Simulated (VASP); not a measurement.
# FeBiO3 (R3c) in VASP: notebook

The runs below take FeBiO3 through single point, relaxation of cell and atoms, with PBE+D3(BJ).

Everything below comes from runs of VASP 6.6.1. Logs are shortened: lines on timing, memory, paths and dates and some standing lists are left out, and cuts for length are marked.

## Step 1: The cell of the first run

It takes space group R3c (No. 161, trigonal). Conventional cell: a = 5.585 Å, b = 5.585 Å, c = 13.789 Å, α = 90.00°, β = 90.00°, γ = 120.00°. Fe (site symmetry 3) has 6 O at 1.95 to 2.14 Å within 2.6 Å. Bi (site symmetry 3) has 6 O at 2.32 to 2.46 Å within 3.1 Å. Within 2.6 Å of O (site symmetry 1) lie 2 Fe at 1.95 to 2.14 Å and 2 Bi at 2.32 to 2.46 Å.

## Step 2: Single point, PBE+D3(BJ), collinear spin, antiferromagnetic start

File INCAR:

```
ALGO = Normal
EDIFF = 1E-6
ENCUT = 520
GGA = PE
ISIF = 2
ISMEAR = 0
ISPIN = 2
IVDW = 12
LASPH = T
LCHARG = F
LMAXMIX = 4
LORBIT = 11
LREAL = F
LWAVE = F
MAGMOM = 4 -4 0 0 0 0 0 0 0 0
NBANDS = 56
NELM = 150
PREC = Accurate
SIGMA = 0.02
```

File KPOINTS:

```
k-points
0
Gamma
  6 6 6
```

File POSCAR:

```
FeBiO3
1.0
    2.7924743250      1.6122358033      4.5963994654
   -2.7924743250      1.6122358033      4.5963994654
    0.0000000000     -3.2244716065      4.5963994654
Fe Bi O
2 2 6
Direct
    0.2242226282      0.2242226282      0.2242226282
    0.7242226471      0.7242226471      0.7242226471
   -0.0018693301     -0.0018693301     -0.0018693301
    0.4981293545      0.4981293545      0.4981293545
    0.3883762451      0.5359756123      0.9373953541
    0.9373953541      0.3883762451      0.5359756123
    0.5359756123      0.9373953541      0.3883762451
    0.4373955799      0.0359753962      0.8883765125
    0.0359753962      0.8883765125      0.4373955799
    0.8883765125      0.4373955799      0.0359753962
```

Potentials or basis: VASP PAW PBE potentials, release 64 (Fe, Bi_d, O).

On the command line:

```bash
$ cat potpaw_PBE.64/Fe/POTCAR potpaw_PBE.64/Bi_d/POTCAR potpaw_PBE.64/O/POTCAR > POTCAR
$ mpirun -np 1 vasp_std > vasp.out
```

OUTCAR:

```text
EDIFF = 1E-6
   ENCUT = 520
   GGA = PE
   ISIF = 2
   ISMEAR = 0
   ISPIN = 2
   IVDW = 12
   LASPH = T
   LORBIT = 11
   LREAL = F
   NELM = 150
   PREC = Accurate
 IVDW          = 12

 ion  position               nearest neighbor table
   1  0.224  0.224  0.224-   7 1.95   6 1.95   5 1.95  10 2.14   8 2.14   9 2.14   3 3.12   4 3.33
                             4 3.33   4 3.33
   2  0.724  0.724  0.724-   8 1.95  10 1.95   9 1.95   6 2.14   7 2.14   5 2.14   4 3.12   3 3.33
                             3 3.33   3 3.33
   3  0.998  0.998  0.998-  10 2.32   9 2.32   8 2.32   5 2.46   6 2.46   7 2.46   1 3.12   2 3.33
                             2 3.33   2 3.33
   4  0.498  0.498  0.498-   6 2.32   5 2.32   7 2.32   9 2.46  10 2.46   8 2.46   2 3.12   1 3.33
                             1 3.33   1 3.33
   5  0.388  0.536  0.937-   1 1.95   2 2.14   4 2.32   3 2.46
   6  0.937  0.388  0.536-   1 1.95   2 2.14   4 2.32   3 2.46
   7  0.536  0.937  0.388-   1 1.95   2 2.14   4 2.32   3 2.46
   8  0.437  0.036  0.888-   2 1.95   1 2.14   3 2.32   4 2.46
   9  0.036  0.888  0.437-   2 1.95   1 2.14   3 2.32   4 2.46
  10  0.888  0.437  0.036-   2 1.95   1 2.14   3 2.32   4 2.46

  LATTYP: Found a trigonal (rhomboedric) cell.
 ALAT       =     5.6146331302
 COS(alpha) =     0.5052730087

  Lattice vectors:

 A1 = (   2.7924743250,   1.6122358033,   4.5963994654)
 A2 = (  -2.7924743250,   1.6122358033,   4.5963994654)
 A3 = (   0.0000000000,  -3.2244716065,   4.5963994654)

Analysis of symmetry for initial positions (statically):
=====================================================================
 Subroutine PRICEL returns:
 Original cell was already a primitive cell.

 Routine SETGRP: Setting up the symmetry group for a
 trigonal (rhombohedral) supercell.

 Subroutine GETGRP returns: Found  6 space group operations
 (whereof  3 operations were pure point group operations)
 out of a pool of 12 trial point group operations.

The static configuration has the point symmetry C_3 .
 The point group associated with its full space group is C_3v.

Analysis of symmetry for dynamics (positions and initial velocities):
=====================================================================
 Subroutine PRICEL returns:
 Original cell was already a primitive cell.

 Routine SETGRP: Setting up the symmetry group for a
 trigonal (rhombohedral) supercell.

 Subroutine GETGRP returns: Found  6 space group operations
 (whereof  3 operations were pure point group operations)
 out of a pool of 12 trial point group operations.

The dynamic configuration has the point symmetry C_3 .
 The point group associated with its full space group is C_3v.

Analysis of structural, dynamic, and magnetic symmetry:
=====================================================================
 Subroutine PRICEL returns:
 Original cell was already a primitive cell.

 Routine SETGRP: Setting up the symmetry group for a
 trigonal (rhombohedral) supercell.

 Subroutine GETGRP returns: Found  6 space group operations
 (whereof  3 operations were pure point group operations)
 out of a pool of 12 trial point group operations.

The overall configuration has the point symmetry C_3 .
 The point group associated with its full space group is C_3v.

 Subroutine INISYM returns: Found  6 space group operations
 (whereof  3 operations are pure point group operations),
 and found     1 'primitive' translations

----------------------------------------------------------------------------------------

                                     Primitive cell

  volume of cell :     124.1614

  direct lattice vectors                    reciprocal lattice vectors
     2.792474325  1.612235803  4.596399465     0.179052676  0.103376111  0.072520532
    -2.792474325  1.612235803  4.596399465    -0.179052676  0.103376111  0.072520532
     0.000000000 -3.224471606  4.596399465     0.000000000 -0.206752221  0.072520532

  length of vectors
     5.614633130  5.614633130  5.614633130     0.219102050  0.219102050  0.219102050

  position of ions in fractional coordinates (direct lattice)
     0.224222628  0.224222628  0.224222628
     0.724222647  0.724222647  0.724222647
     0.998130670  0.998130670  0.998130670
     0.498129355  0.498129355  0.498129355
     0.388376245  0.535975612  0.937395354
     0.937395354  0.388376245  0.535975612
     0.535975612  0.937395354  0.388376245
     0.437395580  0.035975396  0.888376513
     0.035975396  0.888376513  0.437395580
     0.888376513  0.437395580  0.035975396

  ion indices of the primitive-cell ions
   primitive index   ion index
                 1           1
                 2           2
                 3           3
                 4           4
                 5           5
                 6           6
                 7           7
                 8           8
                 9           9
                10          10

----------------------------------------------------------------------------------------

 KPOINTS: k-points

Automatic generation of k-mesh.
 Grid dimensions read from file:
 generate k-points for:    6    6    6

 Generating k-lattice:

  Cartesian coordinates                     Fractional coordinates (reciprocal lattice)
     0.029842113  0.017229352  0.012086755     0.166666667  0.000000000  0.000000000
    -0.029842113  0.017229352  0.012086755     0.000000000  0.166666667  0.000000000
     0.000000000 -0.034458704  0.012086755    -0.000000000 -0.000000000  0.166666667

  Length of vectors
     0.036517008  0.036517008  0.036517008

  Shift w.r.t. Gamma in fractional coordinates (k-lattice)
     0.000000000  0.000000000  0.000000000

 Subroutine IBZKPT returns following result:
 ===========================================

 Found     32 irreducible k-points:

 Following reciprocal coordinates:
            Coordinates               Weight
  0.000000  0.000000  0.000000      1.000000
  0.166667 -0.000000 -0.000000      6.000000
  0.333333  0.000000  0.000000      6.000000
  0.500000  0.000000 -0.000000      3.000000
  0.166667  0.166667 -0.000000      6.000000
  0.333333  0.166667  0.000000     12.000000
[... 16 lines left out ...]
  0.500000  0.500000  0.166667      6.000000
 -0.333333  0.500000  0.166667     12.000000
 [... further k-points ...]
   k-points           NKPTS =     32   k-points in BZ     NKDIM =     32   number of bands    NBANDS=     56
   number of dos      NEDOS =    301   number of ions     NIONS =     10
   total plane-waves  NPLWV =  74088
   dimension x,y,z NGX =    42 NGY =   42 NGZ =   42
   dimension x,y,z NGXF=    84 NGYF=   84 NGZF=   84
   ions per type =               2   2   6
   NGX,Y,Z   is equivalent  to a cutoff of  12.44, 12.44, 12.44 a.u.
   NGXF,Y,Z  is equivalent  to a cutoff of  24.87, 24.87, 24.87 a.u.
 SYSTEM =  unknown system
   PREC   = accura    normal or accurate (medium, high low for compatibility)
   ISTART =      0    job   : 0-new  1-cont  2-samecut
   ICHARG =      2    charge: 1-file 2-atom 10-const
   ISPIN  =      2    spin polarized calculation?
   LNONCOLLINEAR =      F non collinear calculations
   LSORBIT =      F    spin-orbit coupling
   LASPH  =      T    aspherical Exc in radial PAW
   ENCUT  =  520.0 eV  38.22 Ry    6.18 a.u.  10.44 10.44 10.44*2*pi/ulx,y,z
   NELM   =    150;   NELMIN=  2; NELMDL= -5     # of ELM steps
   EDIFF  = 0.1E-05   stopping-criterion for ELM
   LREAL  =      F    real-space projection
   EDIFFG = 0.1E-04   stopping-criterion for IOM
   NSW    =      0    number of steps for IOM
   IBRION =     -1    ionic relax: 0-MD 1-quasi-New 2-CG
   NFREE  =      0    steps in history (QN), initial steepest desc. (CG)
   ISIF   =      2    stress and relaxation
   ISYM   =      2    0-nonsym 1-usesym 2-fastsym
   POTIM  = 0.5000    time-step for ionic-motion
   TEBEG  =    0.0;   TEEND  =   0.0 temperature during run
   PSTRESS=    0.0 pullay stress
   NELECT =      82.0000    total number of electrons
   NUPDOWN=      -1.0000    fix difference up-down
   EMIN   =  10.00;   EMAX   =-10.00  energy-range for DOS
   EFERMI =   0.00;   METHOD = LEGACY
   ISMEAR =     0;   SIGMA  =   0.02  broadening in eV -4-tet -1-fermi 0-gaus
   EFERMI_NEDOS =   21; number of points for ismear=-14 and -15
   IALGO  =     38    algorithm
   IMIX   =      4    mixing-type and parameters
     AMIX     =   0.40;   BMIX     =  1.00
     AMIX_MAG =   1.60;   BMIX_MAG =  1.00
  volume/ion in A,a.u.               =      12.42        83.79
  Fermi-wavevector in a.u.,A,eV,Ry     =   1.425664  2.694114 27.654085  2.032518
  Thomas-Fermi vector in A             =   2.546024
   LORBIT       =     11    0 simple, 1 ext, 2 COOP (PROOUT), +10 PAW based schemes
   GGA     = PE    functional components
   LHFCALC =     F    Hartree Fock is set to
   AEXX    =    0.0000 exact exchange contribution
   IVDW    =    12    specifies the selected vdW correction
   LEPSILON=     F    determine dielectric tensor
   LRPA    =     F    only Hartree local field effects (RPA)
 spin polarized calculation
 Gauss-broadening in eV      SIGMA  =   0.02
  energy-cutoff  :      520.00
  volume of cell :      124.16
 maximum number of plane-waves:      3365
 NGX is ok and might be reduce to    42
   NGX = 21   NGY = 21   NGZ = 21

 number of electron      82.0000000 magnetization      -0.0000000

 number of electron      81.9999991 magnetization       0.0000000

 Free energy of the ion-electron system (eV)
  ---------------------------------------------------
  ext. energy  EPLUGINS =         0.00000000
  ---------------------------------------------------
  free energy    TOTEN  =       -66.27678817 eV

  energy without entropy =      -66.27678817  energy(sigma->0) =      -66.27678817

 E-fermi :   6.2493     XC(G=0): -11.3660

 val. band max:        6.1344460252   @ k =   0.3333   0.3333   0.3333
 cond. band min:       7.1148514856   @ k =   0.5000   0.5000   0.5000
 fundamental gap:      0.9804054604
 Fermi energy:         6.2492568371

 spin component 1

 k-point     1 :       0.0000    0.0000    0.0000
  band No.  band energies     occupation
      1     -16.6323      1.00000
      2     -16.6323      1.00000
      3     -16.5428      1.00000
      4     -16.5419      1.00000
      5     -16.5419      1.00000
      6     -16.4922      1.00000
[... 1333 lines left out ...]
     52      11.3093      0.00000
     53      16.0176      0.00000

 [... further k-points ...]

 spin component 2

 k-point     1 :       0.0000    0.0000    0.0000
  band No.  band energies     occupation
      1     -16.6323      1.00000
      2     -16.6323      1.00000
      3     -16.5428      1.00000
      4     -16.5419      1.00000
      5     -16.5419      1.00000
      6     -16.4922      1.00000
[... 1333 lines left out ...]
     52      11.3356      0.00000
     53      16.0193      0.00000

 [... further k-points ...]

 [bands above 53 left out]

------------------------ aborting loop because EDIFF is reached ----------------------------------------

 Edisp (eV)   -2.30637

 E8    (eV) :    -0.9434

  FORCE on cell =-STRESS in cart. coord.  units (eV):
  Direction    XX          YY          ZZ          XY          YZ          ZX
  --------------------------------------------------------------------------------------
  -------------------------------------------------------------------------------------
  Total       0.04948     0.04948     0.05444     0.00000     0.00000     0.00000
  in kB       0.63848     0.63848     0.70245     0.00000     0.00000     0.00000
  external pressure =        0.66 kB  Pullay stress =        0.00 kB

 VOLUME and BASIS-vectors are now :
 -----------------------------------------------------------------------------
  energy-cutoff  :      520.00
  volume of cell :      124.16
      direct lattice vectors                 reciprocal lattice vectors
     2.792474325  1.612235803  4.596399465     0.179052676  0.103376111  0.072520532
    -2.792474325  1.612235803  4.596399465    -0.179052676  0.103376111  0.072520532
     0.000000000 -3.224471606  4.596399465     0.000000000 -0.206752221  0.072520532

 POSITION                                       TOTAL-FORCE (eV/Angst)
 -----------------------------------------------------------------------------------
      0.00000      0.00000      3.09185         0.000000     -0.000000     -0.005956
      0.00000      0.00000      9.98645         0.000000     -0.000000     -0.005956
      0.00000      0.00000     13.76342         0.000000     -0.000000     -0.033145
      0.00000      0.00000      6.86880         0.000000     -0.000000     -0.033145
     -0.41217     -1.53233      8.55733        -0.011951      0.008677      0.013034
      1.53312      0.40922      8.55733        -0.001539     -0.014688      0.013034
     -1.12095      1.12311      8.55733         0.013489      0.006011      0.013034
      1.12096     -2.10136      6.25914        -0.013489      0.006011      0.013034
     -2.38031      0.07990      6.25914         0.011951      0.008677      0.013034
      1.25935      2.02146      6.25914         0.001539     -0.014688      0.013034
 -----------------------------------------------------------------------------------
    total drift:                               -0.000065     -0.000000      0.000456

  FREE ENERGIE OF THE ION-ELECTRON SYSTEM (eV)
  ---------------------------------------------------
  free  energy   TOTEN  =       -68.5831576639 eV

  energy  without entropy=      -68.5831576639  energy(sigma->0) =      -68.58315766

 total charge

# of ion       s       p       d       tot
------------------------------------------
    1        0.366   0.518   5.949   6.833
    2        0.366   0.518   5.949   6.833
    3        1.651   0.844  10.023  12.518
    4        1.651   0.844  10.023  12.518
    5        1.576   3.407   0.000   4.983
    6        1.576   3.407   0.000   4.983
    7        1.576   3.407   0.000   4.983
    8        1.576   3.407   0.000   4.983
    9        1.576   3.407   0.000   4.983
   10        1.576   3.407   0.000   4.983
--------------------------------------------------
tot         13.493  23.166  31.943  68.602

 magnetization (x)

# of ion       s       p       d       tot
------------------------------------------
    1        0.007   0.014   3.652   3.672
    2       -0.007  -0.014  -3.652  -3.672
    3        0.001  -0.005   0.001  -0.003
    4       -0.001   0.005  -0.001   0.003
    5        0.001   0.068   0.000   0.069
    6        0.001   0.068   0.000   0.069
    7        0.001   0.068   0.000   0.069
    8       -0.001  -0.068   0.000  -0.069
    9       -0.001  -0.068   0.000  -0.069
   10       -0.001  -0.068   0.000  -0.069
--------------------------------------------------
tot          0.000   0.000   0.000   0.000
```

Wall time 11 min (1 thread of Intel Xeon Platinum 8375C at 2.90GHz (Ice Lake), shared host); peak memory 0.54 GiB.

Results:

| Property | Result |
| --- | --- |
| Free energy | -68.5832 eV |
| Pressure | 0.1 GPa |
| Largest force | 0.033 eV/Å |
| Band gap on the k mesh | 0.98 eV, indirect (least direct gap 1.00 eV) |
| Net moment | 0.00 μB per cell |
| Site moments | Fe +3.67, -3.67; Bi -0.00, +0.00; O +0.07, -0.07 μB |
| Valence electrons inside the program's atomic spheres | Fe 6.83; Bi 12.52; O 4.98 |
| Dispersion energy per atom | -0.231 eV |

Forces on the atoms (eV/Å):
```
Fe   0.000  0.000 -0.006
Fe   0.000  0.000 -0.006
Bi   0.000  0.000 -0.033
Bi   0.000  0.000 -0.033
O   -0.012  0.009  0.013
O   -0.002 -0.015  0.013
O    0.013  0.006  0.013
O   -0.013  0.006  0.013
O    0.012  0.009  0.013
O    0.002 -0.015  0.013
```

Caveat: spin-orbit coupling is left out, which moves the levels of the heavy elements. A k mesh can miss the band edges.

[end of part 1 of 2]
